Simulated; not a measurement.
# Two runs on YRh

The cell is COD entry 2310893, as deposited and not checked against the literature; nothing was relaxed. The listed cell was then made from it by scaling, straining or moving an atom.

First run: DFT, PBE, PAW with the program's default frozen-core files, scalar-relativistic.

Command: `dft run input.yaml --threads 1 --pin off --max-ram 2048MiB --backend cpu --events-out ev --progress --plain --runs-dir out` The run took 3.1 s on 1 thread of Arm Neoverse V2 (shared host), peak memory 0.37 GiB.

```yaml
crystal:
  lattice:
    - [3.4295635715, 0.0, 0.0]
    - [0.0, 3.4295635715, 0.0]
    - [0.0, 0.0, 3.4295635715]
  atoms:
    - { symbol: "Y", position: [0.5, 0.5, 0.5] }
    - { symbol: Rh, position: [0.0, 0.0, 0.0] }
kpoints:
  mp_grid: { grid: [11, 11, 11] }
scf:
  occupations: { method: fermi_dirac, width: 0.05 }
hamiltonian:
  xc: pbe
  pseudopotentials: { kind: paw }
output:
  forces: true
  stress: true
  eigenvalues: true
  efg: { contact_densities: true }
```

Result: converged; pressure 0.37 GPa; no gap on the k mesh; 6 SCF iterations.

The input is then changed:

```diff
@@ -11,4 +11,5 @@
 scf:
   occupations: { method: fermi_dirac, width: 0.05 }
+  eigensolver: { kind: davidson }
 hamiltonian:
   xc: pbe
@@ -19,3 +20,5 @@
   eigenvalues: true
   efg: { contact_densities: true }
+basis:
+  precision: f64
```

Problem. Predict the outcome of the changed run.

Solution. It converged; energy at zero smearing 0.0 meV/atom from the first run; pressure 0.37 GPa; no gap on the k mesh; 6 SCF iterations.
